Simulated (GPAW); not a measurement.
## CaAlSiH in GPAW: convergence with plane-wave cutoff (eV)

Input of the first run (plane-wave cutoff (eV) 200); the others differ in this setting and in those tied to it:

The input run.py:

```python
from ase import Atoms
from ase.dft.bandgap import bandgap
from ase.io import write
from ase.units import GPa
from gpaw import GPAW, PW

atoms = Atoms(['Ca', 'Si', 'Al', 'H'],
              cell=[[4.1432802295, 0.0, 0.0],
                    [-2.0716401147, 3.5881859337, 0.0],
                    [0.0, 0.0, 4.698226]],
              scaled_positions=[[0.0, 0.0, 0.999921],
                                [0.3333333333, 0.6666666667, 0.565892],
                                [0.6666666667, 0.3333333333, 0.457112],
                                [0.6666666667, 0.3333333333, 0.083775]],
              pbc=True)

calc = GPAW(mode=PW(200),
            xc='LDA',
            kpts={'size': (6, 6, 5), 'gamma': True},
            occupations={'name': 'fermi-dirac', 'width': 0.05},
            nbands=20,
            convergence={'density': 1e-05, 'energy': 1e-05},
            maxiter=100,
            txt='gpaw.txt')
atoms.calc = calc
energy = atoms.get_potential_energy()
forces = atoms.get_forces()
stress = atoms.get_stress()
calc.write('gs.gpw')
write('result.traj', atoms)
print(f'Energy: {energy:.6f} eV')
print('Forces (eV/A):')
print(forces.round(4))
print('Stress (GPa):', (stress / GPa).round(3))
print('Fermi level:', round(calc.get_fermi_level(), 4), 'eV')
print(f'Gap: {bandgap(calc)[0]:.4f} eV, direct: {bandgap(calc, direct=True)[0]:.4f} eV')
```

Potentials or basis: the program's PAW data sets (release 1.2.1) made for this functional, pw.

The run is started by

```sh
$ OMP_NUM_THREADS=1 python run.py
```

The cell comes from a database or a generator and needn't be the stable form of this composition.

Hardware: 1 thread of Intel(R) Xeon(R) Platinum 8375C CPU @ 2.90GHz (Ice Lake) (shared host).

Task: The values tried are 200, 250, 300, 350, 400, 500, 600, 800, 1000, loosest first. From which on does the pressure stay within 0.1 GPa of the tightest run that finished?

Result: From 600 on.

| plane-wave cutoff (eV) | energy less the tightest run, at zero smearing (meV/atom) | pressure (GPa) | largest force (eV/Å) | gap on the mesh (eV) | SCF cycles | CPU time (s) | peak memory (GiB) |
| --- | --- | --- | --- | --- | --- | --- | --- |
| 200 | 215.65 | -4.38 | 0.127 | 0.439 | 10 | 4.7 | 0.13 |
| 250 | 141.55 | -5.68 | 0.089 | 0.446 | 11 | 6 | 0.13 |
| 300 | 72.80 | -5.37 | 0.069 | 0.443 | 11 | 8.3 | 0.14 |
| 350 | 31.82 | -4.51 | 0.057 | 0.444 | 11 | 10 | 0.14 |
| 400 | 13.79 | -3.91 | 0.050 | 0.447 | 11 | 10 | 0.15 |
| 500 | 3.74 | -3.51 | 0.046 | 0.449 | 11 | 16 | 0.17 |
| 600 | 1.37 | -3.44 | 0.044 | 0.450 | 11 | 19 | 0.18 |
| 800 | 0.14 | -3.40 | 0.044 | 0.450 | 11 | 24 | 0.21 |
| 1000 | 0.00 | -3.39 | 0.044 | 0.450 | 11 | 29 | 0.26 |

Against the tightest run, the energy stays within 1 meV/atom from 800 on; the largest force stays within 0.005 eV/Å from 500 on; the gap on the mesh stays within 0.01 eV from 250 on. The tightest run that finished is the yardstick and may itself not be fully converged.

Caveat, for the tightest run too: an odd mesh through Γ misses points on the zone boundary, where band edges often lie.
